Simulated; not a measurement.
# KAuF4 at a changed volume: Electric field gradients

The cell is a COD entry, relaxed with PBE at fixed cell and then changed (volume scaled by 1.03).

Space group I4/mcm (No. 140); a = 6.0493, c = 11.4927 Å.

| site | Wyckoff | site symmetry | x | y | z |
| --- | --- | --- | --- | --- | --- |
| K | 4a | 422 | 0.0000 | 0.0000 | 0.2500 |
| Au | 4d | m.mm | 0.0000 | 0.5000 | 0.0000 |
| F | 16l | ..m | 0.1638 | 0.6638 | 0.1199 |

One atom of each set is listed; the run and its k-mesh use a cell of 12 atoms with edges of 7.16, 7.16, 7.16 Å.

Level of theory: DFT, PBE, plane waves and PAW, scalar-relativistic, 420 eV cutoff, Γ-centred 5×5×5 k-points, Fermi–Dirac smearing 0.02 eV.

C_Q = eQV_zz/h, which is 24.18 MHz for Q = 1 b and V_zz = 10²¹ V/m²; η = (V_xx − V_yy)/V_zz.

³⁹K: I = 3/2, Q = 60.30 mb; ¹⁹⁷Au: I = 3/2, Q = 547.0 mb. Q values from Pyykkö, Mol. Phys. 116, 1328 (2018).

Q: What field gradients does the calculation give at each kind of site?

A: 

```csv
site,atoms,first shell,V_zz (10²¹ V/m²),η,C_Q (MHz)
K,2,8 F at 2.71 Å,0.17,0.00,0.255
Au,2,4 F at 1.97 Å; also 4 F at 3.19 Å,-31.9,0.03,-422
F,8,"1 Au at 1.97 Å; also 2 K at 2.71 Å, 1 Au at 3.19 Å",23.1,0.05,–
```

An axis of threefold or higher order runs through K, so V_zz lies along it and η is zero. At F V_zz points along its bond to Au (within 1°).

F has no stable isotope with a ground-state quadrupole moment in the table, so no C_Q is given.

Spin–orbit coupling is left out, which by the program's warning shifts gradients at and beside Au by some per cent, and by up to a factor of two. The atoms aren't relaxed in the changed cell (largest force 0.3 eV/Å).

Hardware: 1 thread of Arm Neoverse V1 (aarch64; 8 cores open to the job, memory cap 3.0 GiB, no GPU), a shared host with a load of 0.4 a core. Wall time 22 s, CPU time 22 s, peak memory 0.6 GiB.
